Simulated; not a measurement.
**Gd4H3O8: what a change of basis.ecutwfc, scf.convergence.dr2_threshold, hamiltonian.xc does**

Level of theory: PBE+U (Gd 6 eV), collinear spin, scalar-relativistic; plane waves to 420 eV (PAW set soft_2), k-mesh 2×2×2 shifted by half a step. These are the settings of the reference run.

Cell:

```
cell
1.0
     4.3843    3.7503   -0.0011
     4.3843   -3.7503   -0.0011
     1.9758    0.0000   -5.8122
Gd H O
4 3 8
Direct
  0.5339 0.7958 0.8174
  0.0339 0.2992 0.8125
  0.4509 0.2203 0.1868
  0.9496 0.7187 0.1956
  0.3890 0.5729 0.4521
  0.1769 0.8722 0.5439
  0.6908 0.3480 0.5478
  0.7502 0.0145 0.9569
  0.2447 0.5176 0.9595
  0.2347 0.0025 0.0464
  0.7373 0.5010 0.0463
  0.7081 0.0112 0.4471
  0.2390 0.5189 0.4461
  0.2526 0.0058 0.5594
  0.7375 0.5000 0.5596
```

The reference run of this cell is solved again as a single point with these keys changed:

| key | reference run | changed run |
| --- | --- | --- |
| basis.ecutwfc | 420 | 800 eV |
| scf.convergence.dr2_threshold | not typed | 1e-11 |
| hamiltonian.xc | pbe | revpbe |

Task: How far do the results move?

Result: 

```
               quantity  reference run  changed run
   largest force (eV/Å)           0.02         0.17
   gap on the mesh (eV)           0.34         0.38
moment of the cell (μB)          29.00        29.00
```

The Hamiltonian isn't the same, so energies aren't compared. It took 22 iterations.

Caveats: the reference run: a carrier lies in a band of the host or at its edge, so the energy may hold band filling; the reference run: open f or d shells may hold a state above the lowest; a single point, atoms not relaxed again; semilocal functionals make gaps too small and can close them.

Time and hardware: 5 timed runs behind this (inputs of 8 to 16 atoms) needed 3.2 to 69 s of wall time each (median 16 s), on 8 threads of Arm Neoverse V1. Of these: PBE+U single point (16 atoms), 3.2 s; PBE+U cell relaxation (8 atoms), 51 s; PBE+U relaxation (15 atoms), 69 s. Launch command: `dft run input.yaml --threads 8 --pin off --max-ram 14336MiB --backend cpu --events-out ev --progress --plain --runs-dir out`. The times give a sense of scale, and aren't a controlled comparison. The machines were shared with other jobs. The program was a development build.
